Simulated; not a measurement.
**Where the states of BrCl lie**

```yaml
crystal:
  lattice:
    - [4.02554, -2.51507, 0.00000]
    - [4.02554, 2.51507, 0.00000]
    - [0.00000, 0.00000, 7.82112]
  atoms:
    - { symbol: Br, position: [0.00614, 0.99386, 0.62652] }
    - { symbol: Br, position: [0.99386, 0.00614, 0.12652] }
    - { symbol: Cl, position: [0.71749, 0.28251, 0.37348] }
    - { symbol: Cl, position: [0.28251, 0.71749, 0.87348] }
```

The cell is the one relaxed in the Materials Project (mp-1066781), not relaxed further here; entries there can be hypothetical.

Method: DFT, r2SCAN, all-electron LAPW, scalar-relativistic.

The runs use a Γ-centred 7×7×4 k mesh, Fermi–Dirac smearing of 0.02 eV, basis error target 1 meV/atom, no spin polarisation.

Question: Which of the resolved shells contributes most in the top eV of the valence band?

Answer: Br 4p, with 71 % of all states there; Cl 3p follows with 28 %.

Question: Tabulate the density of states.

Answer: States per eV and cell, averaged over 0.6 eV, from -13.0 to 6.6 eV, with energies (bin centres) from the valence-band top; empty bins are left out. The partial columns, the largest 3 alone, are projections on Löwdin-orthogonalised atomic shells (those that the program's projection atoms carry: the occupied ones and, for some elements, an empty d or f shell; other empty shells have no column), summed over atoms of an element. Weights on diffuse s and p shells depend on that basis and aren't pure angular character.
```json
{"E (eV)": "-12.8", "total": "2.04", "Cl 3p": "0.05", "Br 4p": "0.02", "Br 4s": "1.12"}
{"E (eV)": "-6.2", "total": "0.01", "Cl 3p": "0.00", "Br 4p": "0.00", "Br 4s": "0.00"}
{"E (eV)": "-5.6", "total": "2.57", "Cl 3p": "1.36", "Br 4p": "1.15", "Br 4s": "0.01"}
{"E (eV)": "-5.0", "total": "2.05", "Cl 3p": "1.16", "Br 4p": "0.79", "Br 4s": "0.01"}
{"E (eV)": "-4.4", "total": "2.04", "Cl 3p": "1.20", "Br 4p": "0.72", "Br 4s": "0.00"}
{"E (eV)": "-3.2", "total": "2.17", "Cl 3p": "1.29", "Br 4p": "0.86", "Br 4s": "0.01"}
{"E (eV)": "-2.6", "total": "7.94", "Cl 3p": "5.44", "Br 4p": "2.29", "Br 4s": "0.17"}
{"E (eV)": "-2.0", "total": "3.22", "Cl 3p": "2.72", "Br 4p": "0.37", "Br 4s": "0.10"}
{"E (eV)": "-1.4", "total": "2.77", "Cl 3p": "0.46", "Br 4p": "2.26", "Br 4s": "0.02"}
{"E (eV)": "-0.8", "total": "7.49", "Cl 3p": "1.82", "Br 4p": "5.57", "Br 4s": "0.05"}
{"E (eV)": "-0.2", "total": "3.07", "Cl 3p": "1.18", "Br 4p": "1.88", "Br 4s": "0.00"}
{"E (eV)": "2.2", "total": "3.60", "Cl 3p": "1.45", "Br 4p": "1.93", "Br 4s": "0.00"}
{"E (eV)": "2.8", "total": "2.96", "Cl 3p": "1.34", "Br 4p": "1.50", "Br 4s": "0.00"}
{"E (eV)": "3.4", "total": "0.11", "Cl 3p": "0.05", "Br 4p": "0.05", "Br 4s": "0.00"}
{"E (eV)": "6.4", "total": "0.25", "Cl 3p": "0.00", "Br 4p": "0.00", "Br 4s": "0.00"}
```

Time and hardware: the run behind this (4 atoms in its input) took 99 s (wall time) on one thread of Intel Xeon 6975P-C (Granite Rapids). The command was `dft run input.yaml --threads 1 --pin off --max-ram 4096MiB --backend cpu --events-out ev --progress --plain --runs-dir out`. The host was shared, and the program was a development build.
